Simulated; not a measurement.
# CuNiAu: what changed settings do

The reference input for the program (plane-wave DFT with PAW):

```yaml
crystal:
  lattice:
    - [2.7458229106, 0.0, 0.0]
    - [-1.3729114553, 2.3779523948, 0.0]
    - [0.0, 0.0, 6.3409791168]
  atoms:
    - { symbol: Cu, position: [0.0, 0.0, 0.350923] }
    - { symbol: Ni, position: [0.66666667, 0.33333333, 0.651221], spin: 2.0 }
    - { symbol: Au, position: [0.33333333, 0.66666667, 0.997856] }
basis:
  ecutwfc: 420
kpoints:
  mp_grid: { grid: [6, 6, 2] }
hamiltonian:
  xc: pbe
scf:
  occupations: { method: gaussian, width: 0.1 }
  lower_state_search: "off"
output:
  forces: true
  stress: true
  eigenvalues: true
  populations: true
magnetization:
  spin_polarized: true
```

Command:

```bash
dft run input.yaml --threads 1 --pin off --max-ram 1331MiB --backend cpu --events-out ev --progress --plain --runs-dir out
```

The run converges in 25 SCF iterations on 14 irreducible k-points: pressure 0.56 GPa, largest force 0.049 eV/Å, no gap, cell moment 0.00 μB. It warns that the starting moments were lost.

These settings were drawn at random to show what each does; none of the numbers is a converged property of the crystal. Each trial's input is given as a difference from the reference's; energies are extrapolated to zero smearing where there is one, and pressure is positive in compression.

Trial 1:

```diff
 crystal:
   atoms:
-    - { symbol: Ni, position: [0.66666667, 0.33333333, 0.651221], spin: 2.0 }
+    - { symbol: Ni, position: [0.6666666667, 0.3333333333, 0.651221] }
 basis:
-  ecutwfc: 420
+  ecutwfc: 150
 hamiltonian:
+  dispersion: d3bj
+  pseudopotentials: { kind: nc }
 scf:
-  lower_state_search: "off"
 output:
-  populations: true
+accuracy: high
-magnetization:
-  spin_polarized: true
```

How does this run end?

The run converges in 15 SCF iterations on 14 irreducible k-points: pressure -209 GPa (unreliable at so low a cutoff), largest force 15.095 eV/Å (unreliable too), no gap. It warns that the cutoff lies under the recommended one, 1400 eV for these potentials; that the forces don't sum to zero.

Trial 2:

```diff
 crystal:
   atoms:
-    - { symbol: Ni, position: [0.66666667, 0.33333333, 0.651221], spin: 2.0 }
+    - { symbol: Ni, position: [0.6666666667, 0.3333333333, 0.651221] }
 basis:
-  ecutwfc: 420
+  ecutwfc: 390
 kpoints:
-  mp_grid: { grid: [6, 6, 2] }
+  mp_grid: { grid: [3, 3, 1] }
 scf:
-  occupations: { method: gaussian, width: 0.1 }
-  lower_state_search: "off"
+  occupations: { method: fermi_dirac, width: room }
+  max_iter: 64
 output:
-  populations: true
```

What happens?

The program refuses the input:

```text
Error: YAML parse error: error: line 17 column 46: expected `<number> [<unit>]`, got `room`
```

Next try, with these keys changed back:

```diff
 scf:
-  occupations: { method: fermi_dirac, width: room }
+  occupations: { method: gaussian, width: 0.1 }
```

The run converges in 32 SCF iterations on 3 irreducible k-points: energy 8.73 meV per atom below the reference, pressure 0.69 GPa, largest force 0.116 eV/Å, no gap, cell moment 0.08 μB. It warns that the cutoff lies under the recommended one, 420 eV for these potentials; that no starting moments were given.

Trial 3 (origin moved):

```diff
 crystal:
   atoms:
-    - { symbol: Cu, position: [0.0, 0.0, 0.350923] }
-    - { symbol: Ni, position: [0.66666667, 0.33333333, 0.651221], spin: 2.0 }
-    - { symbol: Au, position: [0.33333333, 0.66666667, 0.997856] }
+    - { symbol: Cu, position: [0.828, 0.988, 1.265923] }
+    - { symbol: Ni, position: [1.4946666667, 1.3213333333, 1.566221] }
+    - { symbol: Au, position: [1.1613333333, 1.6546666667, 1.912856] }
 basis:
+  xc_grid: 4
 kpoints:
-  mp_grid: { grid: [6, 6, 2] }
+  mp_grid: { grid: [3, 3, 1] }
 hamiltonian:
-  xc: pbe
+  xc: blyp
 scf:
-  lower_state_search: "off"
+  mixing: { beta: 0.1 }
+  initial_density: { chi_scale: 0, normalization: atom }
+  max_iter: 100
 output:
-  populations: true
 magnetization:
+  initial_magnetization: 5.0
```

How does this run end?

The run converges in 17 SCF iterations on 3 irreducible k-points: pressure 9.96 GPa, largest force 0.076 eV/Å, no gap, cell moment 0.00 μB. It warns that the count of filled bands differs between k-points; that an atom started with the most moment that its open shells hold, not with the one typed; that the starting moments were lost. Forces of BLYP on these PAW sets can be off by 10 %.

Trial 4:

```diff
 crystal:
   atoms:
-    - { symbol: Ni, position: [0.66666667, 0.33333333, 0.651221], spin: 2.0 }
+    - { symbol: Ni, position: [0.6666666667, 0.3333333333, 0.651221] }
 scf:
-  lower_state_search: "off"
+  mixing: { beta: 0.044, ndim: 3, preconditioner: local_kerker }
+  initial_density: { chi_scale: 0, normalization: atom }
+  max_iter: 8
+  convergence: { dr2_threshold: "1e-23 eV" }
 output:
-  populations: true
-magnetization:
-  spin_polarized: true
```

What does the program give?

The run stops unconverged after 8 SCF iterations:

```text
Error: did not converge after 8 iterations: dr2 = 3.15e-2 (threshold 1.00e-23), under the density mixer `msr1`, which `scf.mixing.algorithm: auto` chose by the deck's other keys (type `scf.mixing.algorithm: msr1` to keep it); raise `scf.max_iter`, which need not help a stalled SCF …
```

Next try, with these keys changed back:

```diff
 scf:
-  max_iter: 8
-  convergence: { dr2_threshold: "1e-23 eV" }
+  max_iter: 67
```

The run converges in 25 SCF iterations on 14 irreducible k-points: the reference's energy to 0.01 meV per atom, pressure 0.56 GPa, largest force 0.049 eV/Å, no gap.

Trial 5:

```diff
 crystal:
   atoms:
-    - { symbol: Ni, position: [0.66666667, 0.33333333, 0.651221], spin: 2.0 }
+    - { symbol: Ni, position: [0.6666666667, 0.3333333333, 0.651221] }
 basis:
+  ecutrho_ratio: 3
 scf:
-  lower_state_search: "off"
 output:
-  populations: true
-magnetization:
-  spin_polarized: true
```

How does this run end?

The run converges in 7 SCF iterations on 14 irreducible k-points: energy 0.26 meV per atom below the reference, pressure 0.58 GPa, largest force 0.049 eV/Å, no gap. It warns that the density cutoff lies under the recommended one.

Trial 6:

```diff
 crystal:
   atoms:
-    - { symbol: Ni, position: [0.66666667, 0.33333333, 0.651221], spin: 2.0 }
+    - { symbol: Ni, position: [0.6666666667, 0.3333333333, 0.651221] }
 basis:
+  xc_grid: 1
 kpoints:
-  mp_grid: { grid: [6, 6, 2] }
+  mp_grid: { grid: [2, 5, 1] }
 hamiltonian:
-  xc: pbe
+  xc: pbesol
 scf:
-  lower_state_search: "off"
+  algorithm: direct_min
+  max_iter: 77
 output:
-  populations: true
-magnetization:
-  spin_polarized: true
```

What happens?

The run converges in 7 SCF iterations on 6 irreducible k-points: pressure -0.08 GPa, largest force 0.211 eV/Å, no gap. It warns that the mesh lowers the symmetry.

Trial 7 (volume scaled):

```diff
 crystal:
   lattice:
-    - [2.7458229106, 0.0, 0.0]
-    - [-1.3729114553, 2.3779523948, 0.0]
-    - [0.0, 0.0, 6.3409791168]
+    - [2.9890677658, 0.0, 0.0]
+    - [-1.4945338829, 2.5886086188, 0.0]
+    - [0.0, 0.0, 6.9027089141]
   atoms:
-    - { symbol: Ni, position: [0.66666667, 0.33333333, 0.651221], spin: 2.0 }
+    - { symbol: Ni, position: [0.6666666667, 0.3333333333, 0.651221] }
 scf:
-  lower_state_search: "off"
 output:
-  populations: true
-magnetization:
-  spin_polarized: true
```

What happens?

The run converges in 7 SCF iterations on 14 irreducible k-points: energy 320 meV per atom above the reference, pressure -19.86 GPa, largest force 0.247 eV/Å, no gap.

Trial 8:

```diff
 crystal:
   atoms:
-    - { symbol: Ni, position: [0.66666667, 0.33333333, 0.651221], spin: 2.0 }
+    - { symbol: Ni, position: [0.6666666667, 0.3333333333, 0.651221] }
 basis:
-  ecutwfc: 420
+  ecutwfc: "20 Ha"
 hamiltonian:
-  xc: pbe
+  xc: rpbe
 scf:
-  lower_state_search: "off"
 output:
-  populations: true
-magnetization:
-  spin_polarized: true
```

What happens?

The run converges in 8 SCF iterations on 14 irreducible k-points: pressure 4.96 GPa, largest force 0.042 eV/Å, no gap. Forces of RPBE on these PAW sets can be off by 10 %.

Trial 9:

```diff
 crystal:
   atoms:
-    - { symbol: Ni, position: [0.66666667, 0.33333333, 0.651221], spin: 2.0 }
+    - { symbol: Ni, position: [0.6666666667, 0.3333333333, 0.651221] }
 basis:
-  ecutwfc: 420
+  ecutwfc: 160
+  ecutrho_ratio: 2
 scf:
-  lower_state_search: "off"
+  convergence: { dr2_threshold: "1e-4 eV" }
+  max_iter: 100
 output:
-  populations: true
-magnetization:
-  spin_polarized: true
```

What does the program give?

The run converges in 12 SCF iterations on 14 irreducible k-points: energy 49.09 eV per atom above the reference, pressure 150 GPa (unreliable at so low a cutoff), largest force 4.891 eV/Å (unreliable too), no gap. It warns that the cutoff lies under the recommended one, 420 eV for these potentials; that the SCF threshold is loose for the forces; that not every printed level is settled; that the SCF threshold is loose for the stress.

Trial 10 (strained):

```diff
 crystal:
   lattice:
-    - [2.7458229106, 0.0, 0.0]
-    - [-1.3729114553, 2.3779523948, 0.0]
-    - [0.0, 0.0, 6.3409791168]
+    - [2.7299056131, 0.0182575771, 0.0140812462]
+    - [-1.349141281, 2.3616776313, 0.0060346349]
+    - [0.0325180796, 0.0348661049, 6.3270314649]
   atoms:
-    - { symbol: Ni, position: [0.66666667, 0.33333333, 0.651221], spin: 2.0 }
+    - { symbol: Ni, position: [0.6666666667, 0.3333333333, 0.651221] }
+  symmetry: { tolerance: 0.01 }
 basis:
-  ecutwfc: 420
+  ecutwfc: 620
 kpoints:
-  mp_grid: { grid: [6, 6, 2] }
+  mp_grid: { kspacing: 1.3 }
 scf:
-  lower_state_search: "off"
 output:
-  populations: true
-magnetization:
-  spin_polarized: true
```

How does this run end?

The run converges in 11 SCF iterations on 5 irreducible k-points: energy 9.06 meV per atom below the reference, pressure 2.53 GPa, largest force 0.125 eV/Å, no gap.

Trial 11 (volume scaled):

```diff
 crystal:
   lattice:
-    - [2.7458229106, 0.0, 0.0]
-    - [-1.3729114553, 2.3779523948, 0.0]
-    - [0.0, 0.0, 6.3409791168]
+    - [2.901570943, 0.0, 0.0]
+    - [-1.4507854715, 2.5128341475, 0.0]
+    - [0.0, 0.0, 6.7006508994]
   atoms:
-    - { symbol: Ni, position: [0.66666667, 0.33333333, 0.651221], spin: 2.0 }
+    - { symbol: Ni, position: [0.6666666667, 0.3333333333, 0.651221] }
 scf:
-  lower_state_search: "off"
+  max_iter: 20
 output:
-  populations: true
-magnetization:
-  spin_polarized: true
```

What happens?

The run converges in 8 SCF iterations on 14 irreducible k-points: energy 146 meV per atom above the reference, pressure -16.23 GPa, largest force 0.187 eV/Å, no gap.

Timing: 13 of the runs behind this (inputs of 3 atoms; 1 unconverged or failed) lasted 0.59 to 5 s of wall time each (median 1.6 s), on one thread (processor not recorded). Of these: PBE+D3(BJ) single point, 0.59 s; PBE single point (8 runs), 0.87 to 5 s each; RPBE single point, 1.9 s; PBEsol single point, 2.4 s; BLYP single point, 3.8 s. Each time covers all that its run computed. The program was a development build.
